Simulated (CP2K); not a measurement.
HfTe2:

```
Hf Te
1.0
     3.99240    0.00000    0.00000
    -1.99620    3.45752    0.00000
     0.00000    0.00000    7.03236
Hf Te
1 2
Direct
  0.00000 0.00000 0.00000
  0.66667 0.33333 0.75270
  0.33333 0.66667 0.24730
```

The cell is a database's computed one.

Base run:

| Property | Result |
| --- | --- |
| Program | CP2K 2026.2 |
| Functional | PBEsol |
| Potentials or basis | POTENTIAL_UZH Hf GTH-PBE-q12, Te GTH-PBE-q6; TZVP-MOLOPT-PBE-GTH basis |
| Density cutoff | 9184 eV |
| k mesh | 8 × 8 × 4 |
| Occupations | fermi-dirac, width 0.05 eV |
| Spin | no spin polarisation |

Its results: band gap on the k mesh none (metal or under the smearing width); pressure -1.0 GPa; largest force 0.181 eV/Å.

**Question.** The run is repeated on the same cell with these changes: functional from PBEsol to rev-vdW-DF2. What comes out?

**Answer.** Band gap on the k mesh none (metal or under the smearing width); pressure 0.2 GPa; largest force 0.326 eV/Å.

Caveats: the potentials were made for another functional, which shifts forces and pressure; the basis of atomic orbitals isn't converged, which shifts pressures, moduli and gaps; this functional lacks dispersion, which binds the layers, so the pressure and a relaxed spacing across them are unreliable (some runs).

Cost: of two timed runs behind this (inputs of 3 atoms), the shorter took 23 s of wall time and the longer 31 s, on one thread of Arm Neoverse V2. Launch command: `OMP_NUM_THREADS=1 cp2k.psmp -i hfte2_charges.inp -o hfte2_charges.out`. The hosts were shared with other jobs, which can slow a run.
